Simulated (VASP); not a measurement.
The system is LiCd.

```
Li Cd
1.0
     0.00000    3.33242    3.33242
     3.33242    0.00000    3.33242
     3.33242    3.33242    0.00000
Li Cd
2 2
Direct
  0.25000 0.25000 0.25000
  0.00000 0.00000 0.00000
  0.75000 0.75000 0.75000
  0.50000 0.50000 0.50000
```

The cell comes from a database or a generator and needn't be the stable form of this composition.

- Program: VASP 6.6.1
- Task: relaxation of cell and atoms
- Functional: PBE
- Dispersion: D3(BJ)
- Potentials or basis: VASP PAW PBE potentials, release 64 (Li_sv, Cd)
- Cutoff: 600 eV
- k mesh: 12 × 12 × 12
- Occupations: gaussian, width 0.1 eV
- Spin: no spin polarisation

At the start: pressure -1.7 GPa; volume 18.50 Å³/atom.

Question: How do energy, volume and symmetry change on relaxing?

Answer: Over 5 steps the energy falls by 4.5 meV/atom and the volume is 17.72 Å³/atom (-4.3 %); space group Fd-3m (No. 227, to 0.05 Å).

Step by step:
```csv
step,energy change (eV),largest force (eV/Å),pressure (GPa),volume (Å³)
1,0.0000,0.0000,-1.71,74.01
2,-0.0156,0.0000,-0.54,71.91
3,-0.0175,0.0000,-0.23,71.25
4,-0.0164,0.0000,0.55,69.94
5,-0.0179,0.0000,-0.01,70.86
```

Final structure:
```
Li Cd
1.0
     0.00000    3.28443    3.28443
     3.28443    0.00000    3.28443
     3.28443    3.28443    0.00000
Li Cd
2 2
Cartesian
  1.6422 1.6422 1.6422
  0.0000 0.0000 0.0000
  4.9266 4.9266 4.9266
  3.2844 3.2844 3.2844
```

Caveat: the cutoff is under 1.25 times the usual one of these potentials, so pressure, stress and relaxed cells hold a basis-set (Pulay) error; pairwise dispersion overbinds metals, which lowers pressure and volume.

Run time: the PBE+D3(BJ) cell relaxation behind this (4 atoms in its input) took 8.8 min (wall time) on one MPI rank of Intel Xeon Platinum 8488C (Sapphire Rapids). Command: `mpirun -np 1 vasp_std > vasp.out`. The host was shared with other jobs.
